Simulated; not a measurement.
LaN:

```xyz
4
Lattice="4.4585 0.0000 0.0000 0.0000 4.4585 0.0000 0.0000 0.0000 3.7561" Properties=species:S:1:pos:R:3 pbc="T T T"
La    0.0000    2.2292    2.7739
La    2.2292    0.0000    0.9822
N     0.0000    0.0000    0.0000
N     2.2292    2.2292    0.0000
```

The cell comes from a database or a generator and needn't be the stable form of this composition.

| Item | Value |
| --- | --- |
| Program | unnamed code |
| Task | relaxation of cell and atoms |
| Functional | PBE0 |
| Potentials or basis | built-in PAW |
| Cutoff | 420 eV (not typed: the program's choice for these potentials) |
| k mesh | 4 × 4 × 4 |
| Occupations | fermi-dirac, width 0.05 eV |
| Spin | no spin polarisation |

At the start: volume 18.67 Å³/atom.

Where does the relaxation end?

It ends after 4 steps and the volume is 18.27 Å³/atom (-2.1 %); space group P4/nmm (No. 129, to 0.05 Å).

The path:
```csv
step,energy change (eV),largest force (eV/Å),volume (Å³)
1,0.0000,0.1863,74.66
2,-0.0098,0.0156,73.10
3,-0.0098,0.0048,73.10
4,-0.0084,0.0048,73.10
```

Final structure:
```
La N
1.0
     4.43561    0.00000    0.00000
     0.00000    4.43561    0.00000
     0.00000    0.00000    3.71543
La N
2 2
Cartesian
  0.0000 2.2178 2.7372
  2.2178 0.0000 0.9782
  0.0000 0.0000 0.0000
  2.2178 2.2178 0.0000
```

Caveat: the magnetic or orbital state may not be the lowest; the plane-wave basis is chosen anew once the cell has moved, so the energies of steps on either side of that aren't comparable; the PAW data sets come from PBE, with cores solved anew for the run's functional, which leaves a small shift of forces and pressure.

Cost: the PBE0 cell relaxation behind this (4 atoms in its input) took 3.4 min on 2 threads of Intel Xeon at 2.7 GHz, with a peak memory of 1.3 GiB. The command was `dft run input.yaml --threads 2 --pin off --max-ram 5632MiB --backend cpu --events-out ev --progress --plain --runs-dir out`. The host was shared, and the program was a development build.
